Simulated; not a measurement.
# HgI: equation of state

The task here is to estimate one member of a computed series from the others.

Program: an electronic-structure code. Level of theory: DFT LDA, scalar-relativistic. These are calculated values, not measurements.

## The structure to begin with

It takes space group I4/mmm (No. 139, tetragonal). The conventional cell has a = 4.920 Å, b = 4.920 Å, c = 11.610 Å, α = 90.00°, β = 90.00°, γ = 90.00°. Around Hg (site symmetry 4mm) lie 1 I at 2.68 Å and 1 Hg at 2.69 Å. I (site symmetry 4mm) is surrounded by 1 Hg at 2.68 Å.

Coordinates:

```xyz
4
Lattice="-2.4600 2.4600 5.8050 2.4600 -2.4600 5.8050 2.4600 2.4600 -5.8050" Properties=species:S:1:pos:R:3 pbc="T T T"
Hg    0.0000    0.0000    1.3468
Hg    0.0000    0.0000   10.2632
I     0.0000    0.0000    4.0287
I     0.0000    0.0000    7.5813
```

Atoms are numbered in the order of the input: Hg1, Hg2, I3, I4.

Set-up of the first run:

input.yaml

```yaml
crystal:
  lattice:
    - [-2.4267526811, 2.4267526811, 5.7265444366]
    - [2.4267526811, -2.4267526811, 5.7265444366]
    - [2.4267526811, 2.4267526811, -5.7265444366]
  atoms:
    - { symbol: Hg, position: [0.116, 0.116, 0.0] }
    - { symbol: Hg, position: [0.884, 0.884, 0.0] }
    - { symbol: I, position: [0.347, 0.347, 0.0] }
    - { symbol: I, position: [0.653, 0.653, 0.0] }
kpoints:
  mp_grid: { grid: [8, 8, 8] }
  band_path:
    path:
      - [0.0, 0.0, 0.0]
      - [0.0, 0.0, 0.5]
      - [0.25, 0.25, 0.25]
      - [0.0, 0.5, 0.0]
      - [0.0, 0.0, 0.0]
      - [0.5, 0.5, -0.5]
      - [0.2948958062, 0.7051041938, -0.2948958062]
      - [-0.2948958062, 0.2948958062, 0.2948958062]
      - [0.0, 0.0, 0.0]
    npoints: 5
scf:
  occupations: { method: fermi_dirac, width: 0.02 }
hamiltonian:
  xc: lda
  pseudopotentials: { kind: all_electron, lapw: { basis_error: 0.0005 } }
output:
  forces: true
  stress: true
  eigenvalues: true
```

Run with:

```
$ dft run input.yaml --threads 1 --pin off --max-ram 4096MiB --backend cpu --events-out ev --progress --plain --runs-dir out
```

Steps of the session up to this table: Volume × 0.96, LAPW; Volume × 0.96, PAW; Volume × 0.96, crystal datasets; Volume × 0.99, LAPW; Volume × 0.99, PAW; Volume × 0.99, crystal datasets; Volume × 1.02, LAPW; Volume × 1.02, PAW; Volume × 1.02, crystal datasets; Volume × 1.06, LAPW; Volume × 1.06, PAW; Volume × 1.06, crystal datasets.

One table of the session follows, with a row left open; its other results are not shown here.

It belongs to the step «The equation of state». 

| method | volume (Å³/atom) | pressure (GPa) | gap on the k mesh (eV) | largest force (eV/Å) |
| --- | --- | --- | --- | --- |
| LAPW | 33.724 | ? | ? | ? |
| LAPW | 34.778 | -1.16 | 1.52 | 0.928 |
| LAPW | 35.832 | -2.04 | 1.46 | 0.858 |
| LAPW | 37.237 | -2.97 | 1.39 | 0.770 |
| PAW | 33.724 | -0.09 | 1.57 | 1.000 |
| PAW | 34.778 | -1.17 | 1.51 | 0.927 |
| PAW | 35.832 | -2.05 | 1.46 | 0.858 |
| PAW | 37.237 | -2.97 | 1.39 | 0.770 |
| crystal datasets | 33.724 | -0.08 | 1.57 | 1.000 |
| crystal datasets | 34.778 | -1.16 | 1.52 | 0.927 |
| crystal datasets | 35.832 | -2.04 | 1.46 | 0.858 |
| crystal datasets | 37.237 | -2.97 | 1.39 | 0.770 |

Q: Estimate the row for LAPW, 33.724 from the others.

The run gave: pressure (GPa): -0.08; gap on the k mesh (eV): 1.57; largest force (eV/Å): 1.001.

To keep in mind: Warnings in the runs' records: gradients without spin orbit, crystal datasets made.

Time and hardware: 12 timed runs behind this (inputs of 4 atoms) needed 21 s to 5.2 min of wall time each (median 27 s), on one thread of Arm Neoverse V1. The hosts were shared with other jobs. The program was a development build.
